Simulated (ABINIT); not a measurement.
Runs of ABINIT 10.8.3 (patched build) on BaO. Symmetry: Fm-3m, No. 225, cubic system. Conventional cell: a = 5.500 Å, b = 5.500 Å, c = 5.500 Å, α = 90.00°, β = 90.00°, γ = 90.00°. Ba (site symmetry m-3m) has 6 O at 2.75 Å as nearest neighbours. O (site symmetry m-3m) has 6 Ba at 2.75 Å as nearest neighbours. 

```csv
share of exact exchange,gap on the mesh (eV)
0.15,3.88
0.5,(a)
0.05,3.06
0.25,4.71
```

Alike in all rows: task single point; level PBE0; potentials or basis SPMS NC PBE v1.0; no spin polarisation; cell as given; k mesh 3 × 3 × 3; cutoff (eV) 952; smearing fermi-dirac 0.05 eV; the mesh is coarse, so values aren't converged.

**Question.** Estimate the missing entries.

**Answer.** (a) 6.83.

Caveats: all runs use coarse meshes; exact exchange is summed on a coarse mesh, which widens gaps by tenths of an eV; spin-orbit coupling is left out, which moves the levels of the heavy elements; an odd mesh through Γ misses points on the zone boundary, where band edges often lie.

A k mesh can miss the band edges, and the runs leave out spin-orbit coupling on Ba.

Run times: 4 timed runs behind this (PBE0 single point; inputs of 2 atoms) needed 3 to 9.9 min of wall time each, on 4 MPI ranks of Arm Neoverse N1. Launch command: `mpirun --bind-to none -np 4 abinit run.abi > log 2>&1`. The hosts were shared, so the times are rough.
